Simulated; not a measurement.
**FeCO$_{3}$: reading a single point**

```xyz
10
Lattice="2.1829 1.2603 4.1918 -2.1829 1.2603 4.1918 0.0000 -2.5206 4.1918" Properties=species:S:1:pos:R:3 pbc="T T T"
Fe    0.0000    0.0000    0.0000
Fe    0.0000    0.0000    6.2877
C     0.0000    0.0000    3.1438
C     0.0000    0.0000    9.4315
O    -0.9151    1.2603    7.3356
O    -0.6339   -1.4226    7.3356
O     1.5490    0.1623    7.3356
O     0.9151   -1.2603    5.2397
O     0.6339    1.4226    5.2397
O    -1.5490   -0.1623    5.2397
```

Method: PBE, no spin polarisation; PAW, plane waves to 420 eV, 7×7×7 Γ-centred mesh, fermi-dirac occupations (width 0.1 eV), atoms fixed.

**Charges.** Bader charges in e: Fe +1.29, C +2.23, O -1.17. In the mean C gives up most and O takes most.
**Band edges.** Within 0.7 eV of the edges, the states project mainly on Fe d (87 %) below the gap and on Fe d (62 %) and O p (18 %) above it.
**Formation energy.** -0.84 eV an atom against the elements' usual phases (free molecules for gases, crystals otherwise, with no correction for O₂ or N₂), so it is bound against them; other compounds may still compete. Relaxing would lower it.
**Electronic structure.** The gap is 0.84 eV, indirect (the least direct gap found is 1.01 eV).
**Stress.** The pressure is 48.8 GPa (compression positive), so with the atoms held at these fractions the cell would first expand. The principal stresses 45.7, 50.4, 50.4 GPa differ, so its shape would change too.

Origin: a database entry at a rescaled volume. Caveats: no spin polarisation, so a magnetic state may lie lower; atoms or cell far from equilibrium.

Timing: the run behind this (10 atoms in its input) needed 95 s (wall time) on one thread (processor not recorded). The program was a development build.
